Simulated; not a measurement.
A plane-wave DFT run (scalar-relativistic PAW potentials unless the input names others): input and command.

```yaml
crystal:
  lattice:
    - [4.640382412, 0.0, 0.0]
    - [0.0, 4.640382412, 0.0]
    - [0.0, 0.0, 3.0063836717]
  atoms:
    - { symbol: Ti, position: [0.0, 0.0, -0.0997876628] }
    - { symbol: Ti, position: [0.5, 0.5, 0.5] }
    - { symbol: O, position: [0.3056475955, 0.3056475955, 0.0] }
    - { symbol: O, position: [0.1943524045, 0.8056475955, 0.5] }
    - { symbol: O, position: [0.6943524045, 0.6943524045, 0.0] }
    - { symbol: O, position: [0.8056475955, 0.1943524045, 0.5] }
basis:
  ecutwfc: 420
kpoints:
  mp_grid: { grid: [0, 6, 10] }
hamiltonian:
  xc: pbe
  hubbard: { sites: [{ species: Ti, l: d, u_eff: 4.0 }] }
scf:
  occupations: { method: gaussian, width: 0.05 }
  max_iter: 75
output:
  forces: true
  eigenvalues: true
  stress: true
```

```bash
dft run input.yaml --threads 2 --pin off --max-ram 5120MiB --backend cpu --events-out ev --progress --plain --runs-dir out
```

Question: Will this input run?

Answer: The program refuses it, because of a mesh with a zero (kpoints.mp_grid.grid: [6, 6, 10] → [0, 6, 10]). With the sound run's settings it is accepted.

Abridged log:
```
Error: invalid value for `kpoints.mp_grid.grid`: each dimension must be in 1..=255
```